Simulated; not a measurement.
**CaMnSi: computed properties**

Computed with an electronic-structure code, DFT PBE, scalar-relativistic, plane waves, PAW.

Plane waves to 420 eV, a k mesh through Γ of 10×10×6 on the computed 6-atom cell and Gaussian smearing (0.10 eV); collinear spin from starting moments 0 0 2.22 2.22 0 0 μB.

The structure is relaxed at this level of theory with its symmetry kept. Whether it is the stable form of this composition wasn't checked.

```
Ca Mn Si
1.0
     3.93521    0.00000    0.00000
     0.00000    3.93521    0.00000
     0.00000    0.00000    7.74216
Ca Mn Si
2 2 2
Direct
  0.50000 0.00000 0.17532
  0.00000 0.50000 0.82468
  0.00000 0.00000 0.50000
  0.50000 0.50000 0.50000
  0.50000 0.00000 0.67577
  0.00000 0.50000 0.32423
```

```
Space group                                                       : P4/nmm (No. 129)
Volume per atom                                                   : 19.98 Å³
Formation energy from the elements' standard states (uncorrected) : -0.353 eV/atom
Kohn–Sham band gap                                                : none (metal)
Density of states at the Fermi level                              : 4.13 states/eV per cell
Löwdin character within 0.5 eV of the Fermi level                 : Mn 3d 53 %, Si 3p 17 %, Ca 4s 8 %, unprojected 19 %
Bader charges (e)                                                 : Ca (2 in the cell) 1.23, Mn (2 in the cell) 0.08, Si (2 in the cell) -1.31
Total moment                                                      : 3.94 μB per cell
Site moments (μB; atoms counted from 1 over the whole cell)       : Mn (atom 3) 2.02, Mn (atom 4) 2.02, Si (atom 5) -0.08, Si (atom 6) -0.08
```

Only parallel moments were tried here.

Only this magnetic start was tried.

Cost: 1 run of about 4.2 core-minutes, on Intel Xeon Platinum 8375C (Ice Lake) (shared hosts).